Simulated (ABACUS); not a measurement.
## NiO2 under changes of volume

One of the cells (10.443 Å³/atom); the others are scaled copies at fixed shape and fractional positions:

```
CELL_PARAMETERS angstrom
2.79878 0.00000 0.00000
-1.39939 2.42382 0.00000
0.00000 0.00000 4.61827
ATOMIC_POSITIONS crystal
Ni 0.00000 0.00000 0.50000
O 0.33333 0.66667 0.29396
O 0.66667 0.33333 0.70604
```

The cell comes from a database or a generator and needn't be the stable form of this composition.

```yaml
Program: ABACUS 3.10.1
Functional: PBE
Potentials_or_basis: PseudoDojo NC SR 0.4.1 PBE standard
Cutoff: 1333 eV
Density_cutoff: 5333 eV
Basis: plane waves
k_mesh: 11 × 11 × 6
Occupations: fermi-dirac, width 0.05 eV
Spin: collinear spin, ferromagnetic start
Starting_moments: "[1.0, 0.0, 0.0] μB"
```

```tsv
volume (Å³/atom)	energy over the lowest point (meV/atom)	pressure (GPa)	gap on the mesh (eV)	largest force (eV/Å)
9.816	?	?	?	?
10.025	18.90	11.4	0.92	0.501
10.234	7.09	6.8	0.90	0.203
10.443	0.99	2.6	0.88	0.072
10.652	0.00	-1.1	0.86	0.324
10.861	3.59	-4.4	0.84	0.556
11.070	11.27	-7.4	0.82	0.770
```

Q: What does the run at 9.816 Å³/atom give?

A: Energy over the lowest point 37.10 meV/atom; pressure 16.6 GPa; gap on the mesh 0.94 eV; largest force 0.825 eV/Å.

Worked out: A Birch-Murnaghan fit of order 3 (a polynomial in V^(-2/3)) to the other rows has its minimum at 10.59 Å³/atom with B0 = V·E''(V) = 183 GPa and B' = 4.6 at fixed shape and positions, which overstates the stiffness. It gives 37.10 meV/atom at 9.816 Å³/atom, against the run's 37.10, and -dE/dV = 16.6 GPa, against 16.6. A straight line through the other rows of the gap, of slope -1.01 eV per unit of ln V, extrapolates to 0.94 eV, against the run's 0.94.

Energies are extrapolated to zero smearing.

Caveats: an odd mesh through Γ misses points on the zone boundary, where band edges often lie.

Time and hardware: 7 timed runs behind this (PBE equation of state; inputs of 3 atoms) needed 2 to 2.5 min of wall time each (median 2.2 min), on 4 MPI ranks of Intel Xeon Platinum 8259CL (Skylake/Cascade Lake). Launch command: `OMP_NUM_THREADS=1 mpirun -np 4 abacus > log`. The hosts were shared, so the times are rough.
